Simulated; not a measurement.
Th2TeN2:

```
Th Te N
1.0
    -2.04695    2.04695    6.50700
     2.04695   -2.04695    6.50700
     2.04695    2.04695   -6.50700
Th Te N
2 1 2
Direct
  0.65600 0.65600 0.00000
  0.34400 0.34400 0.00000
  0.00000 0.00000 0.00000
  0.75000 0.25000 0.50000
  0.25000 0.75000 0.50000
```

* Program: an electronic-structure code
* Task: single point
* Functional: PBE
* Potentials or basis: built-in PAW
* Cutoff: 420 eV (not typed: the program's choice for these potentials)
* k mesh: 9 × 9 × 9
* Occupations: fermi-dirac, width 0.05 eV
* Spin: no spin polarisation

On this cell: pressure -3.0 GPa; largest force 2.221 eV/Å; band gap on the k mesh 1.26 eV, direct.

The same run follows on a disturbed copy (atoms moved at random, drawn with an rms of 0.05 Å):

```
Th Te N
1.0
    -2.04695    2.04695    6.50700
     2.04695   -2.04695    6.50700
     2.04695    2.04695   -6.50700
Th Te N
2 1 2
Direct
  0.65792 0.66269 0.01551
  0.35428 0.34111 0.00610
  0.00602 0.99674 0.99983
  0.75950 0.23178 0.49320
  0.25245 0.74358 0.49620
```

Q: What changes?

A: The energy moves by +33.4 meV/atom; pressure -3.9 GPa; largest force 2.900 eV/Å; band gap on the k mesh 1.16 eV, direct.

Forces in eV/Å, atoms in the order of the input:
```
Th  -0.390  0.056  2.873
Th  -0.065 -0.091 -2.749
Te   0.000  0.021 -0.128
N    0.487 -0.211  0.058
N   -0.031  0.225 -0.053
```

Stress tensor (GPa, compression positive):
```
-3.40 -0.04  0.56
-0.04 -3.66 -0.25
 0.56 -0.25 -4.58
```

Caveats: odd divisions of the mesh miss points on the zone boundary, where band edges often lie, so the gap on the mesh can be too wide; spin-orbit coupling is left out, which moves the levels of the heavy elements; forces of over 1 eV/Å show positions far from the minimum, so gaps and moduli don't describe the material at rest (some runs).

A k mesh can miss the band edges.

Time and hardware: of two timed runs behind this (PBE single point; inputs of 5 atoms), the shorter needed 15 s of wall time and the longer 72 s, on 2 threads of Arm Neoverse V1. Launch command: `dft run input.yaml --threads 2 --pin off --max-ram 5120MiB --backend cpu --events-out ev --progress --plain --runs-dir out`. The hosts were shared, and the program was a development build.
